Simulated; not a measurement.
# LDA, PBE, PBEsol and r²SCAN on YbAg

```yaml
crystal:
  lattice:
    - [3.67870, 0.00000, 0.00000]
    - [0.00000, 3.67870, 0.00000]
    - [0.00000, 0.00000, 3.67870]
  atoms:
    - { symbol: Yb, position: [0.50000, 0.50000, 0.50000] }
    - { symbol: Ag, position: [0.00000, 0.00000, 0.00000] }
```

Atoms are numbered in the order listed.

The cell is COD entry 2310067, as deposited and not checked against the literature; nothing was relaxed.

Where the f shell is localised, expect the real compound to differ from this run without U.

No spin–orbit coupling, which matters for the heavy atoms here.

One fixed cell is solved with several functionals by full-potential LAPW, scalar-relativistically. A positive pressure means that the functional wants a larger cell.

The runs use a Γ-centred 11×11×11 k mesh, Fermi–Dirac smearing of 0.05 eV, basis error target 0.5 meV/atom, no spin polarisation.

Q: Order the settings by the pressure that they give at this fixed cell, lowest first.
A. LDA
B. r²SCAN
C. PBEsol
D. PBE

A: A (-6.36 GPa), C (-3.74 GPa), B (-2.28 GPa), D (-0.38 GPa).

```
setting  P (GPa)  lowest level at Γ above −25 eV, from the valence-band top or, without a gap, the Fermi level (eV)
    PBE    -0.38                                                                                             -23.76
    LDA    -6.36                                                                                             -23.69
 PBEsol    -3.74                                                                                             -23.71
 r²SCAN    -2.28                                                                                             -24.79
```

Run times: 4 timed runs behind this (inputs of 2 atoms) needed 35 to 44 s of wall time each, on one thread (processor not recorded). The program was a development build.
